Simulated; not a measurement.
ZnCdS₂: S jump into a vacancy

Level of theory: DFT PBE, scalar-relativistic, plane waves, PAW. The runs took a 420 eV cutoff, a Γ-centred 4×4×4 mesh and Gaussian smearing (0.05 eV). No spin polarisation.

The perfect supercell:

```
Zn Cd S
1.0
     2.00307   -3.46943    6.62392
     2.00307   -3.46943   -6.62392
     4.00615    6.93885    0.00000
Zn Cd S
4 4 8
Direct
  0.99995 0.00005 0.50000
  0.49995 0.50005 0.50000
  0.99995 0.00005 0.00000
  0.49995 0.50005 0.00000
  0.58619 0.08048 0.16667
  0.08619 0.58048 0.16667
  0.58619 0.08048 0.66667
  0.08619 0.58048 0.66667
  0.77911 0.88756 0.16667
  0.27911 0.38756 0.16667
  0.77911 0.88756 0.66667
  0.27911 0.38756 0.66667
  0.67743 0.32257 0.50000
  0.17743 0.82257 0.50000
  0.67743 0.32257 0.00000
  0.17743 0.82257 0.00000
```

Atom 13 (S) is removed, leaving a vacancy of charge +2 (uniform background), and atom 12 jumps 3.84 Å into it. The vacancy and the half-way point are each relaxed at fixed cell, keeping their symmetry. The supercell is small, and one in 8 of its S atoms is missing.

Task: How high does the half-way point lie?

Result: Symmetry doesn't hold the atom half-way in this supercell: it slides off along the path as the atoms relax and falls back to its own site, so this start gives no barrier.

Cost: 2 runs of about 110 core-minutes in all, on Arm Neoverse N1 (shared hosts).